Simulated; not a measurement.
# CeSi3Rh: relaxation of cell and atoms with PBEsol+U

The system is CeSi3Rh.

```
Ce Rh Si
1.0
    -2.11067    2.11067    4.91406
     2.11067   -2.11067    4.91406
     2.11067    2.11067   -4.91406
Ce Rh Si
1 1 3
Cartesian
  0.0000 0.0000 0.0092
  0.0000 0.0000 6.4657
  0.0000 2.1107 2.6203
  2.1107 0.0000 2.6203
  0.0000 0.0000 4.0981
```

The cell is a database's computed one.

* Program: an electronic-structure code
* Task: relaxation of cell and atoms
* Functional: PBEsol
* Potentials or basis: built-in PAW
* Cutoff: 420 eV (not typed: the program's choice for these potentials)
* k mesh: 9 × 9 × 9
* Occupations: fermi-dirac, width 0.05 eV
* Spin: collinear spin, ferromagnetic start
* Starting moments: [1.0, 0.6, 0.0, 0.0, 0.0] μB
* Hubbard terms: Ce f U = 1 eV, Rh d U = 1 eV
* Hubbard projectors: ortho-atomic (the default)
* Double counting: fll (the default)

```
Relaxed volume                         : 17.09 Å³/atom
Relaxed cell                           : a = 5.701 Å, b = 5.701 Å, c = 5.701 Å, α = 136.90°, β = 136.90°, γ = 62.59°
Space group after relaxing (to 0.05 Å) : I4mm (No. 107)
Energy gained by relaxing              : 4.3 meV/atom
Ionic steps                            : 6
Pressure after relaxing                : 0.0 GPa
Band gap on the k mesh                 : none (metal or under the smearing width)
Net moment                             : 0.79 μB per cell
Absolute moment                        : 0.85 μB per cell
Site moments                           : Ce +0.74; Rh -0.01; Si -0.00 μB
```

The path:
```
step  energy change (eV)  largest force (eV/Å)  volume (Å³)
   1              0.0000                0.1296        87.57
   2             -0.0214                0.0396        85.13
   3             -0.0217                0.0492        85.43
   4             -0.0219                0.0032        85.44
   5             -0.0214                0.0031        85.44
   6             -0.0214                0.0031        85.44
```

Final structure:
```
CELL_PARAMETERS angstrom
-2.09406 2.09406 4.87128
2.09406 -2.09406 4.87128
2.09406 2.09406 -4.87128
ATOMIC_POSITIONS crystal
Ce 0.00130 0.00130 0.00000
Rh 0.65758 0.65758 0.00000
Si 0.76643 0.26643 0.50000
Si 0.26643 0.76643 0.50000
Si 0.41726 0.41726 0.00000
```

Levels at points of the mesh, in eV from the Fermi level:
Spin up:
```
           k point  band 17  band 18  band 19  band 20  band 21  band 22  band 23  band 24  band 25  band 26
(0.00, 0.00, 0.00)    -2.88    -1.94    -1.94    -0.13    -0.09    -0.09     0.77     0.77     0.77     0.89
```
Spin down:
| k point | band 18 | band 19 | band 20 | band 21 | band 22 | band 23 |
| --- | --- | --- | --- | --- | --- | --- |
| (0.00, 0.00, 0.00) | -1.92 | -1.92 | 0.04 | 0.04 | 1.11 | 1.11 |

Eigenvalues of the final occupation matrices:
```
  site  spin  trace                         eigenvalues
site 1     1   0.95  0.02 0.02 0.04 0.05 0.05 0.07 0.71
site 1     2   0.19  0.01 0.01 0.02 0.03 0.03 0.03 0.04
site 2     1   4.20            0.80 0.84 0.85 0.85 0.87
site 2     2   4.22            0.80 0.84 0.85 0.85 0.88
```

Wall time 14 min on 2 threads of Arm Neoverse V1 (shared host), peak memory 1.1 GiB.

Caveat: the magnetic or orbital state may not be the lowest; the plane-wave basis is chosen anew once the cell has moved, so the energies of steps on either side of that aren't comparable; spin-orbit coupling is left out, which moves the levels of the heavy elements; the PAW data sets come from PBE, with cores solved anew for the run's functional, which leaves a small shift of forces and pressure. The state reached can hang on the start; a lower one may exist.
